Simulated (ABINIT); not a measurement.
# NaTiO2 (R-3m) in ABINIT: reference runs

How does NaTiO2 come out in PBEsol? The cell is run as given.

Everything below comes from runs of ABINIT 10.8.3 (patched build). Logs are shortened: lines on timing, memory, paths and dates and some standing lists are left out, and cuts for length are marked. The log counts tension as positive stress, the text compression.

## Step 1: The structure

The structure is trigonal, space group R-3m (No. 166). The conventional cell has a = 3.013 Å, b = 3.013 Å, c = 16.197 Å, α = 90.00°, β = 90.00°, γ = 120.00°. Ti (site symmetry -3m) has 6 O at 2.07 Å as nearest neighbours. Na (site symmetry -3m) has 6 O at 2.35 Å as nearest neighbours. O (site symmetry 3m) has 3 Ti at 2.07 Å and 3 Na at 2.35 Å as nearest neighbours.

The cell comes from a database or a generator and needn't be the stable form of this composition.

## Step 2: Single point, PBEsol

run.abi reads:

```
# Pseudopotentials
pp_dirpath "./"
pseudos "Ti.GGA_PBE-JTH.xml, Na.GGA_PBE-JTH.xml, O.GGA_PBE-JTH.xml"

# Structure
acell 3*1.0
rprim
     2.8470452222     1.6437423254    10.2027173101
    -2.8470452222     1.6437423254    10.2027173101
     0.0000000000    -3.2874846508    10.2027173101
ntypat 3
znucl 22 11 8
natom 4
typat 1 2 3 3
xred
     0.5000000000     0.5000000000     0.5000000000
     0.0000000000     0.0000000000     0.0000000000
     0.2361963900     0.2361963900     0.2361963900
     0.7638036100     0.7638036100     0.7638036100

# Plane-wave basis
ecut 40.0
pawecutdg 62.0
pawxcdev 0

# k points
kptopt 1
ngkpt 10 10 10
nshiftk 1
shiftk 0.0 0.0 0.0

# Exchange and correlation
ixc -116133

# Bands and occupations
nband 21
occopt 3
tsmear 0.00183747

# SCF cycle
nstep 100
tolvrs 1.0e-9

# Output
iomode 3
prtwf 0
prtden 0
prteig 0
prtebands 0
enunit 1
```

Potentials or basis: JTH PAW PBE v2.0.

Launch:

```bash
> abinit run.abi > log 2>&1
```

run.abo:

```text
.Version 10.8.3 of ABINIT
 Symmetries : space group R-3 m (#166); Bravais hR (rhombohedral)
================================================================================
 Values of the parameters that define the memory need of the present run
     intxc =       0    ionmov =       0      iscf =      17    lmnmax =      18
     lnmax =       6     mgfft =      64  mpssoang =       3    mqgrid =    3001
     natom =       4  nloc_mem =       2    nspden =       1   nspinor =       1
    nsppol =       1      nsym =      12    n1xccc =       1    ntypat =       3
    occopt =       3   xclevel =       2
       mpw =        3480          nfft =      262144          nkpt =         116
 PAW method is used; the additional fine FFT grid is defined by:
   mgfftf=        80    nfftf =    512000
================================================================================
================================================================================

--------------------------------------------------------------------------------
------------- Echo of variables that govern the present computation ------------
--------------------------------------------------------------------------------
 -outvars: echo values of preprocessed input variables --------
            acell      1.0000000000E+00  1.0000000000E+00  1.0000000000E+00 Bohr
              amu      4.78800000E+01  2.29897680E+01  1.59994000E+01
             ecut      4.00000000E+01 Hartree
           enunit           1
                       outvar_i_n : Printing only first  50 k-points.
              ixc     -116133
                       outvar_i_n : Printing only first  50 k-points.
         kptrlatt       10    0    0      0   10    0      0    0   10
          kptrlen      5.69409044E+01
            natom           4
            nband          21
            ngfft          64      64      64
          ngfftdg          80      80      80
             nkpt         116
            nstep         100
             nsym          12
           ntypat           3
                       prtocc : prtvol=0, do not print more k-points.
           occopt           3
        pawecutdg      6.20000000E+01 Hartree
         pawxcdev           0
           prtden           0
        prtebands           0
           prteig           0
            prtwf           0
            rprim      2.8470452222E+00  1.6437423254E+00  1.0202717310E+01
                      -2.8470452222E+00  1.6437423254E+00  1.0202717310E+01
                       0.0000000000E+00 -3.2874846508E+00  1.0202717310E+01
          spgroup         166
           tolvrs      1.00000000E-09
           tsmear      1.83747000E-03 Hartree
            typat      1  2  3  3
           useylm           1
                       outvars : Printing only first  50 k-points.
           xangst      3.3868318883E-17 -2.0930306652E-17  8.0985682292E+00
                       0.0000000000E+00  0.0000000000E+00  0.0000000000E+00
                       4.6179763681E-17  4.2655959690E-17  3.8257051598E+00
                      -2.3832716866E-16  6.0339384003E-17  1.2371431299E+01
            xcart      6.4001847033E-17 -3.9552547304E-17  1.5304075965E+01
                       0.0000000000E+00  0.0000000000E+00  0.0000000000E+00
                       8.7267105916E-17  8.0608081452E-17  7.2295349905E+00
                      -4.5037307713E-16  1.1402491037E-16  2.3378616940E+01
             xred      5.0000000000E-01  5.0000000000E-01  5.0000000000E-01
                       0.0000000000E+00  0.0000000000E+00  0.0000000000E+00
                       2.3619639000E-01  2.3619639000E-01  2.3619639000E-01
                       7.6380361000E-01  7.6380361000E-01  7.6380361000E-01
            znucl       22.00000   11.00000    8.00000

================================================================================

 chkinp: Checking input parameters for consistency.

================================================================================
== DATASET  1 ==================================================================

--- !DatasetInfo
iteration_state: {dtset: 1, }
dimensions: {natom: 4, nkpt: 116, mband: 21, nsppol: 1, nspinor: 1, nspden: 1, mpw: 3480, }
cutoff_energies: {ecut:  40.0, pawecutdg:  62.0, }
electrons: {nelect:   3.30000000E+01, charge:   0.00000000E+00, occopt:   3.00000000E+00, tsmear:   1.83747000E-03, }
meta: {optdriver: 0, ionmov: 0, optcell: 0, iscf: 17, paral_kgb: 0, }
...

 Real(R)+Recip(G) space primitive vectors, cartesian coordinates (Bohr,Bohr^-1):
 R(1)=  2.8470452  1.6437423 10.2027173  G(1)=  0.1756207  0.1013946  0.0326710
 R(2)= -2.8470452  1.6437423 10.2027173  G(2)= -0.1756207  0.1013946  0.0326710
 R(3)=  0.0000000 -3.2874847 10.2027173  G(3)=  0.0000000 -0.2027893  0.0326710
 Unit cell volume ucvol=  2.8648059E+02 bohr^3
 Angles (23,13,12)=  3.08052608E+01  3.08052608E+01  3.08052608E+01 degrees

 Coarse grid specifications (used for wave-functions):

 getcut: wavevector=  0.0000  0.0000  0.0000  ngfft=  64  64  64
         ecut(hartree)=     40.000   => boxcut(ratio)=   2.09836

 Fine grid specifications (used for densities):

 getcut: wavevector=  0.0000  0.0000  0.0000  ngfft=  80  80  80
         ecut(hartree)=     62.000   => boxcut(ratio)=   2.10598

--- Pseudopotential description ------------------------------------------------
- pspini: atom type   1  psp file is ./Ti.GGA_PBE-JTH.xml
 Pseudopotential format is: paw10
 basis_size (lnmax)=  6 (lmn_size= 18), orbitals=   0   0   1   1   2   2
 Spheres core radius: rc_sph= 2.30802695
 Shapefunction is BESSEL type: shapef(r,l)=aa(1,l)*jl(q(1,l)*r)+aa(2,l)*jl(q(2,l)*r)
 Radius for shape functions =  2.01037111
 Compensation charge density is not taken into account in XC energy/potential

- pspini: atom type   2  psp file is ./Na.GGA_PBE-JTH.xml
 Pseudopotential format is: paw10
 basis_size (lnmax)=  4 (lmn_size=  8), orbitals=   0   0   1   1
 Spheres core radius: rc_sph= 1.60198715
[... 49 lines left out ...]
  sigma(3 3)= -6.18468429E-05  sigma(2 1)=  0.00000000E+00

--- !ResultsGS
iteration_state: {dtset: 1, }
comment   : Summary of ground state results
lattice_vectors:
- [  2.8470452,   1.6437423,  10.2027173, ]
- [ -2.8470452,   1.6437423,  10.2027173, ]
- [  0.0000000,  -3.2874847,  10.2027173, ]
lattice_lengths: [  10.71928,   10.71928,   10.71928, ]
lattice_angles: [ 30.805,  30.805,  30.805, ] # degrees, (23, 13, 12)
lattice_volume:   2.8648059E+02
convergence: {deltae:  2.842E-14, res2:  2.991E-10, residm:  4.685E-04, diffor: null, }
etotal    :  -1.38992217E+02
entropy   :   0.00000000E+00
fermie    :   2.49599975E-01
cartesian_stress_tensor: # hartree/bohr^3
- [  1.85888684E-04,   0.00000000E+00,   0.00000000E+00, ]
- [  0.00000000E+00,   1.85888685E-04,   0.00000000E+00, ]
- [  0.00000000E+00,   0.00000000E+00,  -6.18468429E-05, ]
pressure_GPa:  -3.0395E+00
xred      :
- [  5.0000E-01,   5.0000E-01,   5.0000E-01, Ti]
- [  0.0000E+00,   0.0000E+00,   0.0000E+00, Na]
- [  2.3620E-01,   2.3620E-01,   2.3620E-01,  O]
- [  7.6380E-01,   7.6380E-01,   7.6380E-01,  O]
cartesian_forces: # hartree/bohr
- [  2.19532178E-20,   5.42101086E-20,   2.71050543E-20, ]
- [  2.19532178E-20,   5.42101086E-20,   2.71050543E-20, ]
- [  5.16059912E-20,  -2.26429040E-19,  -8.97541952E-04, ]
- [ -9.55124267E-20,   1.18008822E-19,   8.97541952E-04, ]
force_length_stats: {min:   6.44621099E-20, max:   8.97541952E-04, mean:   4.48770976E-04, }
...

 Integrated electronic density in atomic spheres:
 ------------------------------------------------
 Atom  Sphere_radius  Integrated_density
    1        2.30803         10.29482894
    2        1.60199          7.63603064
    3        1.41465          4.54163620
    4        1.41465          4.54163620

================================================================================

 ----iterations are completed or convergence reached----

 Mean square residual over all n,k,spin=   29.961E-08; max=  46.854E-05
 reduced coordinates (array xred) for    4 atoms
       0.500000000000      0.500000000000      0.500000000000
       0.000000000000      0.000000000000      0.000000000000
       0.236196390000      0.236196390000      0.236196390000
       0.763803610000      0.763803610000      0.763803610000
 rms dE/dt=  6.4752E-03; max dE/dt=  9.1574E-03; dE/dt below (all hartree)
    1       0.000000000000      0.000000000000      0.000000000000
    2       0.000000000000      0.000000000000      0.000000000000
    3       0.009157366806      0.009157366806      0.009157366806
    4      -0.009157366806     -0.009157366806     -0.009157366806

 cartesian coordinates (angstrom) at end:
    1      0.00000000000000    -0.00000000000000     8.09856822919155
    2      0.00000000000000     0.00000000000000     0.00000000000000
    3      0.00000000000000     0.00000000000000     3.82570515980747
    4     -0.00000000000000     0.00000000000000    12.37143129857563

 cartesian forces (hartree/bohr) at end:
    1      0.00000000000000     0.00000000000000     0.00000000000000
    2      0.00000000000000     0.00000000000000     0.00000000000000
    3      0.00000000000000    -0.00000000000000    -0.00089754195155
    4     -0.00000000000000     0.00000000000000     0.00089754195155
 frms,max,avg= 3.6641997E-04 8.9754195E-04   0.000E+00  0.000E+00  0.000E+00 h/b

 cartesian forces (eV/Angstrom) at end:
    1      0.00000000000000     0.00000000000000     0.00000000000000
    2      0.00000000000000     0.00000000000000     0.00000000000000
    3      0.00000000000000    -0.00000000000000    -0.04615346282675
    4     -0.00000000000000     0.00000000000000     0.04615346282675
 frms,max,avg= 1.8842072E-02 4.6153463E-02   0.000E+00  0.000E+00  0.000E+00 e/A
 length scales=  1.000000000000  1.000000000000  1.000000000000 bohr
              =  0.529177210544  0.529177210544  0.529177210544 angstroms
 Fermi (or HOMO) energy (eV) =   6.79196   Average Vxc (eV)= -11.01840
 Eigenvalues (   eV  ) for nkpt= 116  k points:
 kpt#   1, nband= 21, wtk=  0.00100, kpt=  0.0000  0.0000  0.0000 (reduced coord)
 -51.31212  -45.47538  -27.68444  -27.51129  -27.51129  -17.64773  -17.49449  -17.49449
 -13.67516  -12.34837   -0.94587    0.86922    0.86922    2.58116    3.03825    3.03825
   6.94751    6.94751    7.58075    8.70689    9.80372
 prteigrs : prtvol=0 or 1, do not print more k-points.

--- !EnergyTerms
iteration_state     : {dtset: 1, }
comment             : Components of total free energy in Hartree
kinetic             :  3.20476242832822E+01
hartree             :  3.28538856610562E+01
xc                  : -1.17824997565519E+01
Ewald energy        : -9.54016421422294E+01
psp_core            :  6.08015861904554E+00
local_psp           : -9.02808215770999E+01
PAW spherical_terms : -1.25082048820416E+01
internal            : -1.38991499794539E+02
'-kT*entropy'       : -7.15813706440564E-04
total_energy        : -1.38992215608245E+02
total_energy_eV     : -3.78217086410063E+03
...

--- !EnergyTermsDC
iteration_state     : {dtset: 1, }
comment             : '"Double-counting" decomposition of free energy'
band_energy         : -1.82428781420190E+01
Ewald energy        : -9.54016421422294E+01
psp_core            :  6.08015861904554E+00
xc_dc               : -2.98372814174397E+01
PAW spherical_terms : -1.58985802579157E+00
internal            : -1.38991501108434E+02
'-kT*entropy'       : -7.15813706440564E-04
total_energy_dc     : -1.38992216922141E+02
total_energy_dc_eV  : -3.78217089985354E+03
...

--- !EnergyTermsWithPAWCore
iteration_state     : {dtset: 1, }
comment             : 'Components of total free energy, including PAW core contributions'
Total energy        : -1.16516024561928E+03
Total energy DC     : -1.16516024693318E+03
Total energy (eV)   : -3.17056254820085E+04
Total energy DC (eV): -3.17056255177614E+04
...

 Cartesian components of stress tensor (hartree/bohr^3)
  sigma(1 1)=  1.85888684E-04  sigma(3 2)=  0.00000000E+00
  sigma(2 2)=  1.85888685E-04  sigma(3 1)=  0.00000000E+00
  sigma(3 3)= -6.18468429E-05  sigma(2 1)=  0.00000000E+00

-Cartesian components of stress tensor (GPa)         [Pressure= -3.0395E+00 GPa]
- sigma(1 1)=  5.46903390E+00  sigma(3 2)=  0.00000000E+00
- sigma(2 2)=  5.46903393E+00  sigma(3 1)=  0.00000000E+00
- sigma(3 3)= -1.81959694E+00  sigma(2 1)=  0.00000000E+00

== END DATASET(S) ==============================================================
================================================================================

 -outvars: echo values of variables after computation  --------
            acell      1.0000000000E+00  1.0000000000E+00  1.0000000000E+00 Bohr
           etotal     -1.3899221692E+02
            fcart      2.1953217763E-20  5.4210108624E-20  2.7105054312E-20
                       2.1953217763E-20  5.4210108624E-20  2.7105054312E-20
                       5.1605991194E-20 -2.2642903952E-19 -8.9754195155E-04
                      -9.5512426720E-20  1.1800882228E-19  8.9754195155E-04
            rprim      2.8470452222E+00  1.6437423254E+00  1.0202717310E+01
                      -2.8470452222E+00  1.6437423254E+00  1.0202717310E+01
                       0.0000000000E+00 -3.2874846508E+00  1.0202717310E+01
           strten      1.8588868412E-04  1.8588868496E-04 -6.1846842876E-05
                       0.0000000000E+00  0.0000000000E+00  0.0000000000E+00
           xangst      3.3868318883E-17 -2.0930306652E-17  8.0985682292E+00
                       0.0000000000E+00  0.0000000000E+00  0.0000000000E+00
                       4.6179763681E-17  4.2655959690E-17  3.8257051598E+00
                      -2.3832716866E-16  6.0339384003E-17  1.2371431299E+01
             xred      5.0000000000E-01  5.0000000000E-01  5.0000000000E-01
                       0.0000000000E+00  0.0000000000E+00  0.0000000000E+00
                       2.3619639000E-01  2.3619639000E-01  2.3619639000E-01
                       7.6380361000E-01  7.6380361000E-01  7.6380361000E-01
 Calculation completed.
```

It took 18 min on 1 thread of Arm Neoverse V2, shared host; peak memory 0.55 GiB.

Results:

```
Free energy                                           : -3782.1709 eV
Pressure                                              : -3.0 GPa
Largest force                                         : 0.046 eV/Å
Band gap on the k mesh                                : none (metal or under the smearing width)
Valence electrons inside the program's atomic spheres : Ti 10.29; Na 7.64; O 4.54
```

Forces in eV/Å, atoms in the order of the input:
```
Ti   0.000  0.000  0.000
Na   0.000  0.000  0.000
O    0.000  0.000 -0.046
O    0.000  0.000  0.046
```

Stress tensor (GPa, compression positive):
```
-5.47  0.00  0.00
 0.00 -5.47  0.00
 0.00  0.00  1.82
```

Levels at points of the mesh, in eV from the Fermi level:
```csv
k point,band 15,band 16,band 17,band 18,band 19,band 20
"(0.00, 0.00, 0.00)",-3.75,-3.75,0.16,0.16,0.79,1.91
"(0.50, 0.00, 0.00)",-4.96,-4.55,-0.49,1.44,1.49,3.11
"(0.50, 0.50, 0.00)",-4.71,-4.56,-0.76,1.43,1.51,3.32
"(0.50, 0.50, 0.50)",-3.82,-3.82,0.17,0.17,0.84,3.05
```

Caveat: the PAW data sets were made with another functional, which shifts forces and pressure a little; an odd number of electrons without spin polarisation forces a metal; a magnetic or distorted state may lie lower; semilocal functionals often make such compounds metallic where correlation or magnetic order opens a gap, which also shifts bond lengths.
